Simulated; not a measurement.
Here is a calculation.

The input input.yaml:

```yaml
crystal:
  lattice:
    - [2.99, 0.0, 0.0]
    - [0.0, 2.99, 0.0]
    - [0.0, 0.0, 2.99]
  atoms:
    - { symbol: Ru, position: [0.0, 0.0, 0.0], spin: 0.7, spin_axis: [-0.085, -0.546, -0.429] }
    - { symbol: V, position: [0.5, 0.5, 0.5], spin: 0.61, spin_axis: [0.225, 0.526, 0.211] }
hamiltonian:
  xc: pbe
  pseudopotentials: { kind: paw }
magnetization:
  noncollinear: true
  spin_orbit: false
kpoints:
  mp_grid: { grid: [7, 7, 7] }
scf:
  occupations: { method: fermi_dirac, width: 0.05 }
output:
  forces: true
  stress: true
  eigenvalues: true
  write_density: true
  write_potential: true
  elf: true
  volumetric_format: npy
```

Potentials or basis: built-in PAW.

Run with:

```sh
$ dft run input.yaml --threads 2 --pin off --max-ram 5632MiB --backend cpu --events-out ev --progress --plain --runs-dir out
```

Predict the absolute moment.

0.00 μB per cell.

What does it give for the net moment?

0.00 μB per cell.

Moments on the atoms (μB; x, y, z):
```
Ru  0.00 0.00 0.00
V   0.00 0.00 0.00
```

Caveat: the starting moments weren't kept.

Run time: the PBE single point behind this (2 atoms in its input) took 11 s on 2 threads of Arm Neoverse V1, with a peak memory of 0.32 GiB. The host was shared, so the time is rough. The program was a development build.
